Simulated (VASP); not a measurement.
Wanted: the native input for a VASP 6.6.1 run.

| Item | Value |
| --- | --- |
| Task | single point |
| Functional | PBE |
| Potentials or basis | VASP PAW PBE potentials, release 64 (W_sv, Te) |
| Cutoff | 520 eV |
| k mesh | 8 × 5 × 2 |
| Occupations | gaussian, width 0.015 eV |
| Spin | no spin polarisation |
| Further INCAR settings | ALGO = Fast; EDIFF = 1e-06; NBANDS = 64 |

The structure of Te2W lies in POSCAR:

```
Te2W
1.0
    3.4960000000      0.0000000000      0.0000000000
    0.0000000000      6.2820000000      0.0000000000
    0.0000000000      0.0000000000     14.0700000000
W Te
4 8
Direct
    0.0000000000      0.9005000000      0.5000000000
    0.5000000000      0.0995000000      0.0000000000
    0.5000000000      0.5414000000      0.5149000000
    0.0000000000      0.4586000000      0.0149000000
    0.5000000000      0.8002000000      0.3600000000
    0.0000000000      0.1998000000      0.8600000000
    0.0000000000      0.8517000000      0.1107000000
    0.5000000000      0.1483000000      0.6107000000
    0.5000000000      0.3559000000      0.1551000000
    0.0000000000      0.6441000000      0.6551000000
    0.0000000000      0.2941000000      0.4035000000
    0.5000000000      0.7059000000      0.9035000000
```

These files were run (other wordings do the same):

INCAR

```
SYSTEM = Te2W
PREC = Accurate
ENCUT = 520
EDIFF = 1E-6
ISMEAR = 0
SIGMA = 0.015
LREAL = .FALSE.
LASPH = .TRUE.
NELM = 60
ALGO = Fast
ISIF = 2
LWAVE = .FALSE.
LCHARG = .FALSE.
GGA = PE
NBANDS = 64
```

KPOINTS

```
regular mesh
0
G
  8 5 2
  0 0 0
```

Potentials or basis: VASP PAW PBE potentials, release 64 (W_sv, Te).

Run with:

```console
$ cat potpaw_PBE.64/W_sv/POTCAR potpaw_PBE.64/Te/POTCAR > POTCAR
$ mpirun -np 1 vasp_std > vasp.out
```

Results of the run:

* Pressure: 2.6 GPa
* Largest force: 0.234 eV/Å
* Band gap on the k mesh: none (metal or under the smearing width)

Caveat: this functional lacks dispersion, which binds the layers, so the pressure and a relaxed spacing across them are unreliable.

Wall time 23 min on 1 thread of Intel(R) Xeon(R) Platinum 8375C CPU @ 2.90GHz (Ice Lake), with other jobs on the host, peak memory 0.65 GiB.
